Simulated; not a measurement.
## Calculated field gradients at the nuclei for KMo3S3

The cell is a computed structure from the Materials Project (it need not be an observed phase).

Space group P6_3/m (No. 176); a = 8.8591, c = 4.4226 Å, γ = 120.00°.

| site | Wyckoff | site symmetry | x | y | z |
| --- | --- | --- | --- | --- | --- |
| K | 2d | -6.. | 0.3333 | 0.6667 | 0.7500 |
| Mo | 6h | m.. | 0.0325 | 0.8468 | 0.7500 |
| S | 6h | m.. | 0.3523 | 0.0640 | 0.7500 |

One atom of each set is listed.

Method: Kohn–Sham DFT, PBE, plane waves and PAW, scalar-relativistic, 420 eV cutoff, Γ-centred 5×5×8 k-points, Fermi–Dirac smearing 0.05 eV.

Conventions: |V_zz| ≥ |V_yy| ≥ |V_xx|, η = (V_xx − V_yy)/V_zz, C_Q = eQV_zz/h. ν_Q = 3|C_Q|/[2I(2I − 1)].

⁴¹K: I = 3/2, Q = 73.40 mb; ⁹⁵Mo: I = 5/2, Q = -22.00 mb; 33S: I = 3/2, Q = -69.40 mb. Nuclear quadrupole moments: year-2017 set (Pyykkö).

Problem. Which values are expected at the nuclei?

Solution. 

```tsv
site	atoms	first shell	C_Q (MHz)	η	ν_Q (MHz)
K	2	9 S at 3.42–3.44 Å	1.20	0.00	0.600
Mo	6	4 S at 2.49–2.60 Å; also 6 Mo at 2.64–2.68 Å	-3.54	0.82	0.531
S	6	4 Mo at 2.49–2.60 Å	5.02	0.03	2.51
```

An axis of threefold or higher order runs through K, so V_zz lies along it and η is zero.

The largest force is 0.4 eV/Å, so the atoms aren't at the calculated equilibrium and relaxing them would move these values. With no gap above 0.1 eV, as in a metal, the gradients can converge slowly in k. Without spin–orbit coupling (the program notes it for Mo) the gradients can shift by some per cent, and by up to a factor of two, as the program warns.

Hardware: 1 thread of Arm Neoverse V2 (aarch64; 8 cores open to the job, memory cap 2.5 GiB, no GPU), a shared host with a load of 0.4 a core. Wall time 57 s, CPU time 57 s, peak memory 0.8 GiB.
